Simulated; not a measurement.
**TaF3 under pressure**

The calculation used DFT PBEsol, scalar-relativistic, plane waves, PAW. Cutoff 420 eV, 10×10×10 k-points (Γ-centred), Fermi-Dirac smearing of 0.15 eV. No spin polarisation. Phonons by linear response, acoustic sum rule imposed.

Relaxed structure:
```
Ta F
1.0
     4.08074    0.00000    0.00000
     0.00000    4.08074    0.00000
     0.00000    0.00000    4.08074
Ta F
1 3
Direct
  0.00000 0.00000 0.00000
  0.50000 0.00000 0.00000
  0.00000 0.50000 0.00000
  0.00000 0.00000 0.50000
```

In a metal, frequencies and elastic constants depend on the k mesh and the smearing, soft modes and shear constants most. Spin–orbit coupling is left out, which matters for heavy elements. A semilocal functional can close a gap that the real compound has.

The cell is relaxed again at 5 and 15 GPa. How do volume, gap and optical modes at Γ (cm⁻¹, counted from the lowest optical one; a degenerate one stands once) change?

## Answers

```csv
,0 GPa,5 GPa,15 GPa
V/V0,1.000,0.961,0.901
gap (eV),0.00,0.00,0.00
mode 1,224,221,213
mode 4,256,253,244
mode 7,541,598,691
```

Time and hardware: 3 timed runs behind this (PBEsol phonon) took 98 s to 2.2 min of wall time each, on one thread of Arm Neoverse V1 or Arm Neoverse V2. The hosts were shared, so the times are rough. The program was a development build.
